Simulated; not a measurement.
The system is MnS.

```
Mn S
1.0
     0.00000    2.60450    2.60450
     2.60450    0.00000    2.60450
     2.60450    2.60450    0.00000
Mn S
1 1
Direct
  0.00000 0.00000 0.00000
  0.50000 0.50000 0.50000
```

Base run:

```yaml
Program: an electronic-structure code
Functional: LDA
Potentials_or_basis: all-electron LAPW, scalar-relativistic
Cutoff: 217 eV (chosen from the basis error)
Basis_error_allowed: 0.001 eV/atom
k_mesh: 9 × 9 × 9
Occupations: fermi-dirac, width 0.05 eV
Spin: collinear spin, ferromagnetic start
Starting_moments: "[4.0, 0.0] μB"
```

Its results: pressure -11.6 GPa; net moment 4.57 μB per cell; site moments Mn +4.29; S +0.14 μB.

**Question.** The run is repeated on the same cell with these changes: functional from LDA to r2SCAN. What comes out?

**Answer.** Pressure 0.5 GPa; net moment 4.98 μB per cell; site moments Mn +4.66; S +0.18 μB.

Caveats: a cell with one magnetic atom can't hold antiferromagnetic order, which such compounds often take.

Wall time of the runs with 2 atoms in the input: LDA band structure, 13 s; r2SCAN band structure, 26 s. They ran on 2 threads of Arm Neoverse V2. The times give a sense of scale, and aren't a controlled comparison. The hosts were shared, so the times are rough. The program was a development build.
